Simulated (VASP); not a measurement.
# ZrS (Fm-3m) in VASP: settings compared

The runs below take ZrS through single point, with LDA, RPBE.

Program: VASP 6.6.1. These are calculated values, not measurements. Logs are shortened: lines on timing, memory, paths and dates and some standing lists are left out, and cuts for length are marked.

### 1 Starting point

The structure is cubic, space group Fm-3m (No. 225). Conventional cell: a = 5.250 Å, b = 5.250 Å, c = 5.250 Å, α = 90.00°, β = 90.00°, γ = 90.00°. Zr (site symmetry m-3m) is surrounded by 6 S at 2.62 Å. Around S (site symmetry m-3m) lie 6 Zr at 2.62 Å.

### 2 Single point, LDA, non-collinear spin, typed start

The input, INCAR:

```
SYSTEM = ZrS
ALGO = Normal
EDIFF = 1E-7
ENCUT = 520
ISIF = 2
ISMEAR = -1
LASPH = .TRUE.
LCHARG = .FALSE.
LMAXMIX = 4
LNONCOLLINEAR = .TRUE.
LORBIT = 11
LREAL = .FALSE.
LWAVE = .FALSE.
MAGMOM = 0 0 0.5 0 0 0
NBANDS = 30
NELM = 150
PREC = Accurate
SIGMA = 0.05
```

The input, KPOINTS:

```
k-points
0
G
  9 9 9
  0 0 0
```

The input, POSCAR:

```
ZrS
1.0
    0.0000000000      2.6250000000      2.6250000000
    2.6250000000      0.0000000000      2.6250000000
    2.6250000000      2.6250000000      0.0000000000
Zr S
1 1
Direct
    0.0000000000      0.0000000000      0.0000000000
    0.5000000000      0.5000000000      0.5000000000
```

Potentials or basis: VASP PAW LDA potentials, release 64 (Zr_sv, S).

On the command line:

```
cat potpaw_LDA.64/Zr_sv/POTCAR potpaw_LDA.64/S/POTCAR > POTCAR
mpirun -np 1 vasp_ncl > vasp.out
```

OUTCAR:

```text
SYSTEM = ZrS
   EDIFF = 1E-7
   ENCUT = 520
   ISIF = 2
   ISMEAR = -1
   LASPH = .TRUE.
   LNONCOLLINEAR = .TRUE.
   LORBIT = 11
   LREAL = .FALSE.
   NELM = 150
   PREC = Accurate

 ion  position               nearest neighbor table
   1  0.000  0.000  0.000-   2 2.62   2 2.62   2 2.62   2 2.62   2 2.62   2 2.62
   2  0.500  0.500  0.500-   1 2.62   1 2.62   1 2.62   1 2.62   1 2.62   1 2.62

  LATTYP: Found a face centered cubic cell.
 ALAT       =     5.2500000000

  Lattice vectors:

 A1 = (   0.0000000000,   2.6250000000,   2.6250000000)
 A2 = (   2.6250000000,   0.0000000000,   2.6250000000)
 A3 = (   2.6250000000,   2.6250000000,   0.0000000000)

Analysis of symmetry for initial positions (statically):
=====================================================================
 Subroutine PRICEL returns:
 Original cell was already a primitive cell.

 Routine SETGRP: Setting up the symmetry group for a
 face centered cubic supercell.

 Subroutine GETGRP returns: Found 48 space group operations
 (whereof 48 operations were pure point group operations)
 out of a pool of 48 trial point group operations.

The static configuration has the point symmetry O_h .

Analysis of symmetry for dynamics (positions and initial velocities):
=====================================================================
 Subroutine PRICEL returns:
 Original cell was already a primitive cell.

 Routine SETGRP: Setting up the symmetry group for a
 face centered cubic supercell.

 Subroutine GETGRP returns: Found 48 space group operations
 (whereof 48 operations were pure point group operations)
 out of a pool of 48 trial point group operations.

The dynamic configuration has the point symmetry O_h .

Analysis of structural, dynamic, and magnetic symmetry:
=====================================================================
 Subroutine PRICEL returns:
 Original cell was already a primitive cell.

 Routine SETGRP: Setting up the symmetry group for a
 face centered cubic supercell.

 Subroutine GETGRP returns: Found  8 space group operations
 (whereof  8 operations were pure point group operations)
 out of a pool of 48 trial point group operations.

The overall configuration has the point symmetry C_4h.

 Subroutine INISYM returns: Found  8 space group operations
 (whereof  8 operations are pure point group operations),
 and found     1 'primitive' translations

----------------------------------------------------------------------------------------

                                     Primitive cell

  volume of cell :      36.1758

  direct lattice vectors                    reciprocal lattice vectors
     0.000000000  2.625000000  2.625000000    -0.190476190  0.190476190  0.190476190
     2.625000000  0.000000000  2.625000000     0.190476190 -0.190476190  0.190476190
     2.625000000  2.625000000  0.000000000     0.190476190  0.190476190 -0.190476190

  length of vectors
     3.712310601  3.712310601  3.712310601     0.329914440  0.329914440  0.329914440

  position of ions in fractional coordinates (direct lattice)
     0.000000000  0.000000000  0.000000000
     0.500000000  0.500000000  0.500000000

  ion indices of the primitive-cell ions
   primitive index   ion index
                 1           1
                 2           2

----------------------------------------------------------------------------------------

 KPOINTS: k-points

Automatic generation of k-mesh.
 Grid dimensions read from file:
 generate k-points for:    9    9    9

 Generating k-lattice:

  Cartesian coordinates                     Fractional coordinates (reciprocal lattice)
    -0.021164021  0.021164021  0.021164021     0.111111111  0.000000000  0.000000000
     0.021164021 -0.021164021  0.021164021     0.000000000  0.111111111  0.000000000
     0.021164021  0.021164021 -0.021164021     0.000000000  0.000000000  0.111111111

  Length of vectors
     0.036657160  0.036657160  0.036657160

  Shift w.r.t. Gamma in fractional coordinates (k-lattice)
     0.000000000  0.000000000  0.000000000

 Subroutine IBZKPT returns following result:
 ===========================================

 Found    105 irreducible k-points:

 Following reciprocal coordinates:
            Coordinates               Weight
  0.000000  0.000000  0.000000      1.000000
  0.111111  0.000000  0.000000      8.000000
  0.222222  0.000000  0.000000      8.000000
  0.333333  0.000000  0.000000      8.000000
  0.444444  0.000000  0.000000      8.000000
  0.111111  0.111111  0.000000      2.000000
[... 16 lines left out ...]
 -0.222222  0.111111  0.000000      8.000000
  0.000000 -0.222222  0.111111      8.000000
 [... further k-points ...]
   k-points           NKPTS =    105   k-points in BZ     NKDIM =    105   number of bands    NBANDS=     30
   number of dos      NEDOS =    301   number of ions     NIONS =      2
   total plane-waves  NPLWV =  21952
   dimension x,y,z NGX =    28 NGY =   28 NGZ =   28
   dimension x,y,z NGXF=    56 NGYF=   56 NGZF=   56
   ions per type =               1   1
   NGX,Y,Z   is equivalent  to a cutoff of  12.54, 12.54, 12.54 a.u.
   NGXF,Y,Z  is equivalent  to a cutoff of  25.08, 25.08, 25.08 a.u.
 SYSTEM =  ZrS
   PREC   = accura    normal or accurate (medium, high low for compatibility)
   ISTART =      0    job   : 0-new  1-cont  2-samecut
   ICHARG =      2    charge: 1-file 2-atom 10-const
   ISPIN  =      1    spin polarized calculation?
   LNONCOLLINEAR =      T non collinear calculations
   LSORBIT =      F    spin-orbit coupling
   LASPH  =      T    aspherical Exc in radial PAW
   ENCUT  =  520.0 eV  38.22 Ry    6.18 a.u.   6.90  6.90  6.90*2*pi/ulx,y,z
   NELM   =    150;   NELMIN=  2; NELMDL= -5     # of ELM steps
   EDIFF  = 0.1E-06   stopping-criterion for ELM
   LREAL  =      F    real-space projection
   EDIFFG = 0.1E-05   stopping-criterion for IOM
   NSW    =      0    number of steps for IOM
   IBRION =     -1    ionic relax: 0-MD 1-quasi-New 2-CG
   NFREE  =      0    steps in history (QN), initial steepest desc. (CG)
   ISIF   =      2    stress and relaxation
   ISYM   =      2    0-nonsym 1-usesym 2-fastsym
   POTIM  = 0.5000    time-step for ionic-motion
   TEBEG  =    0.0;   TEEND  =   0.0 temperature during run
   PSTRESS=    0.0 pullay stress
   NELECT =      18.0000    total number of electrons
   NUPDOWN=      -1.0000    fix difference up-down
   EMIN   =  10.00;   EMAX   =-10.00  energy-range for DOS
   EFERMI =   0.00;   METHOD = LEGACY
   ISMEAR =    -1;   SIGMA  =   0.05  broadening in eV -4-tet -1-fermi 0-gaus
   EFERMI_NEDOS =   21; number of points for ismear=-14 and -15
   IALGO  =     38    algorithm
   IMIX   =      4    mixing-type and parameters
     AMIX     =   0.40;   BMIX     =  1.00
     AMIX_MAG =   1.60;   BMIX_MAG =  1.00
  volume/ion in A,a.u.               =      18.09       122.06
  Fermi-wavevector in a.u.,A,eV,Ry     =   1.297258  2.451462 22.896950  1.682878
  Thomas-Fermi vector in A             =   2.428662
   LORBIT       =     11    0 simple, 1 ext, 2 COOP (PROOUT), +10 PAW based schemes
   GGA     = CA    functional components
   LHFCALC =     F    Hartree Fock is set to
   AEXX    =    0.0000 exact exchange contribution
   IVDW    =     0    specifies the selected vdW correction
   LEPSILON=     F    determine dielectric tensor
   LRPA    =     F    only Hartree local field effects (RPA)
  energy-cutoff  :      520.00
  volume of cell :       36.18
 maximum number of plane-waves:      1968
   NGX = 13   NGY = 13   NGZ = 13

 number of electron      18.0000000 magnetization       0.0000000      0.0000000      0.5000000

 number of electron      18.0000000 magnetization      -0.0000000      0.0000000      0.0001247

 number of electron      18.0000000 magnetization      -0.0000000      0.0000000     -0.0000042

 Free energy of the ion-electron system (eV)
  ---------------------------------------------------
  ext. energy  EPLUGINS =         0.00000000
  ---------------------------------------------------
  free energy    TOTEN  =       -17.09615164 eV

  energy without entropy =      -17.08413068  energy(sigma->0) =      -17.09014116

 E-fermi :  10.4669     XC(G=0): -11.5373

 val. band max:       10.3815997014   @ k =   0.4444   0.1111   0.0000
 cond. band min:      10.4965921275   @ k =  -0.2222   0.3333  -0.1111
 fundamental gap:      0.1149924261
 Fermi energy:        10.4669496667

 k-point     1 :       0.0000    0.0000    0.0000
  band No.  band energies     occupation
      1     -39.1763      1.00000
      2     -39.1762      1.00000
      3     -17.2905      1.00000
      4     -17.2905      1.00000
      5     -17.2905      1.00000
      6     -17.2905      1.00000
[... 22 lines left out ...]
     29      17.7417      0.00000
     30      17.7417      0.00000
[... 728 lines left out ...]
  band No.  band energies     occupation
      1     -39.1602      1.00000
      2     -39.1602      1.00000
      3     -17.4821      1.00000
      4     -17.4821      1.00000
      5     -17.3387      1.00000
      6     -17.3387      1.00000
[... 22 lines left out ...]
     29      18.6450      0.00000
     30      18.6480      0.00000

 [... further k-points ...]

------------------------ aborting loop because EDIFF is reached ----------------------------------------

  FORCE on cell =-STRESS in cart. coord.  units (eV):
  Direction    XX          YY          ZZ          XY          YZ          ZX
  --------------------------------------------------------------------------------------
  -------------------------------------------------------------------------------------
  Total       -2.0074909     -2.0074909     -2.0074905     -0.0000000      0.0000000      0.0000000
  in kB      -88.9091073    -88.9091073    -88.9090884     -0.0000001      0.0000000      0.0000000
  external PRESSURE =     -88.9091010 kB  Pullay stress =       0.0000000 kB

 VOLUME and BASIS-vectors are now :
 -----------------------------------------------------------------------------
  energy-cutoff  :      520.00
  volume of cell :       36.18
      direct lattice vectors                 reciprocal lattice vectors
     0.000000000  2.625000000  2.625000000    -0.190476190  0.190476190  0.190476190
     2.625000000  0.000000000  2.625000000     0.190476190 -0.190476190  0.190476190
     2.625000000  2.625000000  0.000000000     0.190476190  0.190476190 -0.190476190

 POSITION                                       TOTAL-FORCE (eV/Angst)
 -----------------------------------------------------------------------------------
      0.00000      0.00000      0.00000        -0.000000      0.000000      0.000000
      2.62500      2.62500      2.62500         0.000000     -0.000000     -0.000000
 -----------------------------------------------------------------------------------
    total drift:                               -0.000000      0.000000      0.000000

  FREE ENERGIE OF THE ION-ELECTRON SYSTEM (eV)
  ---------------------------------------------------
  free  energy   TOTEN  =       -17.0961516385 eV

  energy  without entropy=      -17.0841306848  energy(sigma->0) =      -17.09014116

 total charge

# of ion       s       p       d       tot
------------------------------------------
    1        2.127   5.963   1.735   9.825
    2        1.307   2.447   0.000   3.754
--------------------------------------------------
tot          3.434   8.410   1.735  13.579

 magnetization (x)

# of ion       s       p       d       tot
------------------------------------------
    1        0.000   0.000   0.000   0.000
    2        0.000   0.000   0.000   0.000
--------------------------------------------------
tot          0.000   0.000   0.000   0.000

 magnetization (y)

# of ion       s       p       d       tot
------------------------------------------
    1        0.000   0.000   0.000   0.000
    2        0.000   0.000   0.000   0.000
--------------------------------------------------
tot          0.000   0.000   0.000   0.000

 magnetization (z)

# of ion       s       p       d       tot
------------------------------------------
    1       -0.000   0.000  -0.000  -0.000
    2       -0.000   0.000   0.000   0.000
--------------------------------------------------
tot         -0.000   0.000  -0.000  -0.000
```

It took 2.8 min on 1 thread of Intel Xeon 6975P-C (Granite Rapids), shared host; peak memory 0.31 GiB.

What came out:

```yaml
Free_energy: -17.0962 eV
Pressure: -8.9 GPa
Band_gap_on_the_k_mesh: none (metal or under the smearing width)
Net_moment: 0.00 μB per cell
Valence_electrons_inside_the_program's_atomic_spheres: Zr 9.82; S 3.75
```

Levels at points of the mesh, in eV from the Fermi level:
```csv
k point,band 15,band 16,band 17,band 18,band 19,band 20,band 21,band 22
"(0.00, 0.00, 0.00)",-3.43,-3.43,-1.31,-1.31,-1.31,-1.31,-1.31,-1.31
```

Moments on the atoms (μB; x, y, z):
```
Zr  0.00 0.00 0.00
S   0.00 0.00 0.00
```

### 3 Single point, RPBE

The input, INCAR:

```
SYSTEM = ZrS
  PREC = Accurate
  ENCUT = 520
  EDIFF = 1E-7
  ISMEAR = 0
  SIGMA = 0.01
  LREAL = .FALSE.
  LASPH = .TRUE.
  NELM = 100
  ALGO = Normal
  ISIF = 2
  LWAVE = .FALSE.
  LCHARG = .FALSE.
  GGA = RP
  NBANDS = 16
```

The input, KPOINTS:

```
Automatic mesh
0
G
  9 9 9
  0 0 0
```

POSCAR is that of step 2.

Potentials or basis: VASP PAW PBE potentials, release 64 (Zr_sv, S).

On the command line:

```
cat potpaw_PBE.64/Zr_sv/POTCAR potpaw_PBE.64/S/POTCAR > POTCAR
mpirun -np 1 vasp_std > vasp.out
```

OUTCAR:

```text
SYSTEM = ZrS
   PREC = Accurate
   ENCUT = 520
   EDIFF = 1E-7
   ISMEAR = 0
   LREAL = .FALSE.
   LASPH = .TRUE.
   NELM = 100
   ISIF = 2
   GGA = RP

 ion  position               nearest neighbor table
   1  0.000  0.000  0.000-   2 2.62   2 2.62   2 2.62   2 2.62   2 2.62   2 2.62
   2  0.500  0.500  0.500-   1 2.62   1 2.62   1 2.62   1 2.62   1 2.62   1 2.62

  LATTYP: Found a face centered cubic cell.
 ALAT       =     5.2500000000

  Lattice vectors:

 A1 = (   0.0000000000,   2.6250000000,   2.6250000000)
 A2 = (   2.6250000000,   0.0000000000,   2.6250000000)
[... 643 lines left out ...]

  FORCE on cell =-STRESS in cart. coord.  units (eV):
  Direction    XX          YY          ZZ          XY          YZ          ZX
  --------------------------------------------------------------------------------------
  -------------------------------------------------------------------------------------
  Total        0.1631678      0.1631678      0.1631678      0.0000000      0.0000000     -0.0000000
  in kB        7.2264831      7.2264831      7.2264831      0.0000000      0.0000000     -0.0000000
  external PRESSURE =       7.2264831 kB  Pullay stress =       0.0000000 kB

 VOLUME and BASIS-vectors are now :
 -----------------------------------------------------------------------------
  energy-cutoff  :      520.00
  volume of cell :       36.18
      direct lattice vectors                 reciprocal lattice vectors
     0.000000000  2.625000000  2.625000000    -0.190476190  0.190476190  0.190476190
     2.625000000  0.000000000  2.625000000     0.190476190 -0.190476190  0.190476190
     2.625000000  2.625000000  0.000000000     0.190476190  0.190476190 -0.190476190

 POSITION                                       TOTAL-FORCE (eV/Angst)
 -----------------------------------------------------------------------------------
      0.00000      0.00000      0.00000         0.000000      0.000000     -0.000000
      2.62500      2.62500      2.62500         0.000000      0.000000      0.000000
 -----------------------------------------------------------------------------------
    total drift:                                0.000000      0.000000      0.000000

  FREE ENERGIE OF THE ION-ELECTRON SYSTEM (eV)
  ---------------------------------------------------
  free  energy   TOTEN  =       -14.5274309209 eV

  energy  without entropy=      -14.5270923479  energy(sigma->0) =      -14.52726163
```

OSZICAR:

```text
N       E                     dE             d eps       ncg     rms          rms(c)
DAV:   1     0.123530133305E+03    0.12353E+03   -0.95184E+03  1120   0.110E+03
DAV:   2    -0.101506160365E+02   -0.13368E+03   -0.12885E+03  1480   0.282E+02
DAV:   3    -0.153407267556E+02   -0.51901E+01   -0.51485E+01  1728   0.494E+01
DAV:   4    -0.154538812299E+02   -0.11315E+00   -0.11313E+00  1488   0.639E+00
DAV:   5    -0.154555162427E+02   -0.16350E-02   -0.16350E-02  1584   0.655E-01    0.149E+01
DAV:   6    -0.145540908621E+02    0.90143E+00   -0.19941E+00  1352   0.969E+00    0.703E+00
DAV:   7    -0.145303923228E+02    0.23699E-01   -0.19779E-01  1568   0.288E+00    0.319E+00
DAV:   8    -0.145283082371E+02    0.20841E-02   -0.28912E-02  1296   0.117E+00    0.702E-01
DAV:   9    -0.145273350919E+02    0.97315E-03   -0.25148E-03  1320   0.302E-01    0.214E-01
DAV:  10    -0.145274375776E+02   -0.10249E-03   -0.33072E-04  1368   0.172E-01    0.895E-02
DAV:  11    -0.145274309388E+02    0.66388E-05   -0.35004E-05  1432   0.453E-02    0.264E-02
DAV:  12    -0.145274308533E+02    0.85552E-07   -0.25494E-06  1376   0.124E-02    0.299E-03
DAV:  13    -0.145274310100E+02   -0.15670E-06   -0.11403E-07  1152   0.232E-03    0.468E-03
DAV:  14    -0.145274309209E+02    0.89105E-07   -0.19193E-08   752   0.106E-03
   1 F= -.14527431E+02 E0= -.14527262E+02  d E =-.338573E-03
```

stdout:

```text
POSCAR found type information on POSCAR ZrS
 POSCAR found :  2 types and       2 ions
 scaLAPACK will be used
 -----------------------------------------------------------------------------
|                                                                             |
|                                                                             |
|     You enforced a specific xc type in the INCAR file but a different       |
|     I HOPE YOU KNOW WHAT YOU ARE DOING!                                     |
|                                                                             |
 -----------------------------------------------------------------------------

 LDA part: xc-table for (Slater+PW92), standard interpolation
 POSCAR, INCAR and KPOINTS ok, starting setup
 FFT: planning ... GRIDC
 FFT: planning ... GRID_SOFT
 FFT: planning ... GRID
 WAVECAR not read
 entering main loop
```

It took 10 s on 1 thread of Intel Xeon 6975P-C (Granite Rapids), shared host; peak memory 0.16 GiB.

What came out:

```
Free energy            : -14.5274 eV
Pressure               : 0.7 GPa
Band gap on the k mesh : none (metal or under the smearing width)
```

Caveat: the PAW data sets were made with another functional, which shifts forces and pressure a little.
